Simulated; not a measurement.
LaIrSi

Method: r²SCAN, scalar-relativistic; no spin polarisation; PAW, 500 eV, Γ-centred 4×4×4 mesh, 0.05 eV Gaussian smearing; PAW files: the program's generated set soft_2.

```
La Si Ir
1.0
     6.41388    0.00000    0.00000
     0.00000    6.41388    0.00000
     0.00000    0.00000    6.41388
La Si Ir
4 4 4
Direct
  0.13916 0.13916 0.13916
  0.36084 0.86084 0.63916
  0.63916 0.36084 0.86084
  0.86084 0.63916 0.36084
  0.84331 0.84331 0.84331
  0.65669 0.15669 0.34331
  0.34331 0.65669 0.15669
  0.15669 0.34331 0.65669
  0.42415 0.42415 0.42415
  0.07585 0.57585 0.92415
  0.92415 0.07585 0.57585
  0.57585 0.92415 0.07585
```

The chain of runs began from a cell as deposited in COD, expanded in volume.

The run above is the reference. The same cell was run again with other input settings; several of them aren't fit for production, so the rows show the settings' effect and aren't properties of the material.

```tsv
keys changed	outcome	ΔE (meV/atom)	P (GPa)	gap on the mesh (eV)	cell moment (μB)	largest force component (eV/Å)	SCF iterations	rough core-seconds	new warnings
none (reference)	converged	0.0	0.0	metal	–	0.007	–	–	–
hamiltonian.hubbard: {"sites": [{"species": "Ir", "l": "d", "u_eff": 2.0}], "double_counting": "fll"}; scf.convergence.dr2_threshold: 1e-08	converged	–	-0.1	metal	–	0.042	10	50	filled band counts differ across k points; stress scf threshold loose
crystal.symmetry: {"detect": false}; hamiltonian.hubbard: {"sites": [{"species": "Ir", "l": "d", "u_eff": 3.0}], "double_counting": "fll"}	converged	–	-0.1	metal	–	0.067	10	220	filled band counts differ across k points
hamiltonian.dispersion: "d3bj"; hamiltonian.xc: "r2scan" → "lda"	converged	–	-8.6	metal	–	0.059	7	20	dispersion damping borrowed
kpoints.mp_grid.grid: [4, 4, 4] → [3, 3, 3]	converged	2.4	0.1	metal	–	0.046	7	21	–
hamiltonian.hubbard: {"sites": [{"species": "La", "l": "f", "u_eff": 8.0}], "double_counting": "fll"}; scf.occupations.width: 0.05 → 0.2; basis.xc_grid: 1	converged	–	1.7	metal	–	0.132	9	40	filled band counts differ across k points
hamiltonian.xc: "r2scan" → "revpbe"; hamiltonian.hubbard: {"sites": [{"species": "Ir", "l": "d", "u_eff": 2.0}], "double_counting": "fll"}	converged	–	2.7	metal	–	0.057	10	40	filled band counts differ across k points
scf.initial_density.chi_scale: 0.1; basis.ecutrho_ratio: 4 → 12; basis.xc_grid: 3	converged	0.0	0.0	metal	–	0.007	10	70	–
```

ΔE is the energy with the smearing extrapolated to zero. It is left out where the change alters the Hamiltonian or the spin treatment. The varied runs start from atomic densities (corrected by the program's trained start where that serves), with the default search for lower states unless a row changes it.

What happens with these changes: basis.ecutwfc: 500 → "600 eV"; scf.mixing.preconditioner: "kerker_dos"; scf.convergence.dr2_threshold: 1e-06?

outcome converged, ΔE (meV/atom) -1.1, P (GPa) 0.0, gap on the mesh (eV) metal, largest force component (eV/Å) 0.007, SCF iterations 8, rough core-seconds 60, new warnings force scf threshold loose; stress scf threshold loose.

The pair part of a dispersion correction pulls inward (a three-body part mostly pushes out), and in metals and ionic crystals with large ions it often overbinds.

1 further run (cut off, refused for memory, with changed atoms or starts, or in doubt) is left out.

Of the reference: For elements this heavy, spin–orbit coupling would shift levels and gaps; it isn't included here.

Hardware used for the timed runs behind this: 4 threads of Intel Xeon Platinum 8259CL (Skylake/Cascade Lake). The hosts were shared, and the program was a development build.
